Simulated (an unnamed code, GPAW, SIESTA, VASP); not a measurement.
**One calculation of Mg3Si, 4 ways**

```
Si Mg
1.0
     3.12725    0.00000    0.00000
     0.00000    4.93519    0.00000
     0.00000    0.00000    5.19634
Si Mg
1 3
Direct
  0.50000 0.00000 0.16437
  0.50000 0.50000 0.84138
  0.00000 0.50000 0.32648
  0.00000 0.00000 0.66778
```

The cell comes from a database or a generator and needn't be the stable form of this composition.

Alike in all runs: task single point; functional PBEsol; k mesh 9 × 6 × 5; occupations fermi-dirac, width 0.05 eV; no spin polarisation; no spin-orbit coupling. Pressure is positive in compression and, in plane waves, holds the error of the finite cutoff.

```csv
program and potentials,plane-wave cutoff (eV),notes,pressure (GPa)
"SIESTA, files PseudoDojo sr-pbesol-0.4.1-standard, DZP (energy shift 0.003 Ry; two zetas on semicore shells)",-,atomic basis; 8.5 valence electrons an atom on average,0.65
"GPAW, PAW data sets generated for this functional",800,8.5 valence electrons an atom on average,-1.16
"unnamed code, all-electron LAPW, scalar-relativistic",-,-,-1.18
"VASP, PBE PAW files Mg, Si, 520 eV",520,potentials made for PBE; 2.5 valence electrons an atom on average,-1.20
```

Force on atom 2 (Mg), eV/Å:

```json
{"program and potentials": "SIESTA, files PseudoDojo sr-pbesol-0.4.1-standard, DZP (energy shift 0.003 Ry; two zetas on semicore shells)", "x": "0.000", "y": "0.000", "z": "-0.043"}
{"program and potentials": "GPAW, PAW data sets generated for this functional", "x": "0.000", "y": "0.000", "z": "-0.005"}
{"program and potentials": "unnamed code, all-electron LAPW, scalar-relativistic", "x": "0.000", "y": "0.000", "z": "-0.004"}
{"program and potentials": "VASP, PBE PAW files Mg, Si, 520 eV", "x": "0.000", "y": "0.000", "z": "-0.004"}
```

The pressure spans -1.20 (VASP, PBE PAW files Mg, Si, 520 eV) to 0.65 GPa (SIESTA, files PseudoDojo sr-pbesol-0.4.1-standard, DZP (energy shift 0.003 Ry; two zetas on semicore shells)), with all-electron results at -1.18. The pressure on the cell as given of SIESTA, files PseudoDojo sr-pbesol-0.4.1-standard, DZP (energy shift 0.003 Ry; two zetas on semicore shells) lies far from the others; the cause wasn't traced. Rows in atomic bases carry the error of their basis and grid, which can be large.

The functional is the same throughout but for its coding, so the spread measures potentials, basis and numerics; runs on potential files found faulty are left out.

Time and hardware:

- SIESTA: on 1 thread of an Arm Neoverse V2, started by `siesta < Mg3Si.fdf > Mg3Si.out 2>&1`.
- GPAW: on 1 thread of an Arm Neoverse V1, started by `gpaw-setup -f PBEsol Mg Si; OMP_NUM_THREADS=1 python run.py`.
- unnamed code: 12 s of wall time on 2 threads of an Arm Neoverse V2, started by `dft run input.yaml --threads 2 --pin off --max-ram 8192MiB --backend cpu --events-out ev --progress --plain --runs-dir out`.
- VASP: on 1 core of an Intel Xeon Platinum 8488C (Sapphire Rapids), started by `mpirun -np 1 vasp_std > vasp.out`.

Each time is that of a single run on a host shared with other jobs, which can slow it. A run may also have computed things that aren't shown. The unnamed code was a development build.
